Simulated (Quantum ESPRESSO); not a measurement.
Runs of Quantum ESPRESSO 7.5 on K. The typed cell holds 1 atom: a = 4.721 Å, b = 4.750 Å, c = 4.789 Å, α = 61.97°, β = 62.57°, γ = 59.21°. This isn't the form of K at room conditions, which is bcc.

```csv
task,level,potentials or basis,k mesh,cutoff (eV),smearing,SCF threshold,nosym,dos occupations,startingwfc,diagonalization,other keys,gap on the mesh (eV),pressure (GPa)
single point,PBE,SSSP 1.3 efficiency PBE,7 × 7 × 7,816,fermi-dirac 0.05 eV,2e-10 Ry,-,-,-,-,-,none,(a)
real-space fields,vdW-DF-C09,unnamed-code NC SR PBE,"7 × 7 × 7, shifted",762,fermi-dirac 0.05 eV,2e-10 Ry,yes,-,-,-,nosym = yes; ecut_scale = 0.9; kshift = 1 × 1 × 1,none,-0.3
projected density of states,BEEF-vdW,PseudoDojo 0.4.1 SR PBE standard,6 × 6 × 6,1007,methfessel-paxton 0.1 eV,2e-10 Ry,-,tetrahedra_opt,-,-,-,none,-0.1
real-space fields,PW91,GBRV 1.5 LDA,7 × 7 × 7,612,methfessel-paxton 0.1 eV,1e-12 Ry,-,-,atomic,rmm-paro,conv_thr = 1e-12; startingwfc = atomic; diagonalization = rmm-paro,none,-0.3
```

Alike in all rows: no spin polarisation; cell as given.

Task: Fill in the values left out.

Result: (a) -0.2.

Caveats: the potentials were made for another functional, which shifts forces and pressure (some runs).

A gap of «none» marks a metal or a gap under the smearing width.

Time and hardware: 4 timed runs behind this took 83 s to 7.8 min of wall time each, on one thread of Intel Xeon 6975P-C (Granite Rapids). Among them: PBE single point, 83 s. The hosts were shared with other jobs, which can slow a run.
